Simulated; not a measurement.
Deforming HfPt

```
CELL_PARAMETERS angstrom
3.23000 0.00000 0.00000
0.00000 3.23000 0.00000
0.00000 0.00000 3.23000
ATOMIC_POSITIONS crystal
Hf 0.00000 0.00000 0.00000
Pt 0.50000 0.50000 0.50000
```

Atom numbers follow the list: Hf1, Pt2.

Conventional cell: a = 3.230 Å, b = 3.230 Å, c = 3.230 Å, α = 90.00°, β = 90.00°, γ = 90.00°. Hf (atom 1) is surrounded by 8 Pt at 2.80 Å. Around Pt (atom 2) lie 8 Hf at 2.80 Å.

The geometry is COD entry 1522741, unchecked; take it as a test cell.

Spin–orbit coupling is left out, though it moves levels of the heavy atoms by tenths of an eV or more.

The calculation used DFT, PBE, PAW with the program's default frozen-core files, scalar-relativistic.

The runs use a Γ-centred 11×11×11 k mesh, Fermi–Dirac smearing of 0.03 eV, cutoff 420 eV, no spin polarisation.

The unchanged cell is at 21.1 GPa, so energy changes include a term −P ΔV where the volume moves.

In a metal, stresses and small energies carry noise from the k mesh.

x, y and z are the Cartesian axes of the cell as listed; fractional coordinates follow a strain, and an engineering shear is twice the off-diagonal strain component.

With this change (x and y strained by +4 %, z held), what becomes of the energy and stress?

Energy change -98.8 meV/atom; stress change (xx, yy, zz, yz, xz, xy) -18.38, -18.38, -17.17, 0.00, 0.00, 0.00 GPa, compression positive.

With this change (atom 1 (Hf) moved by (0.0000, 0.0000, 0.1200) Å), what becomes of the energy and stress and forces?

Energy change +22.7 meV/atom; stress change (xx, yy, zz, yz, xz, xy) 1.48, 1.48, 0.50, 0.00, 0.00, 0.00 GPa, compression positive; change of the force on Hf1 (0.000, 0.000, -0.752) eV/Å.

What force constant does this one finite step give for Hf1 along its displacement (all its periodic images move with it)?

k = −ΔF·u/|u|² = 6.27 eV/Å², so the force pulls the atom back.

Time and hardware: 3 timed runs behind this (inputs of 2 atoms) took 8.7 to 13 s of wall time each, on one thread of Intel Xeon 6975P-C (Granite Rapids), where recorded. Some hosts were shared, and the program was a development build.
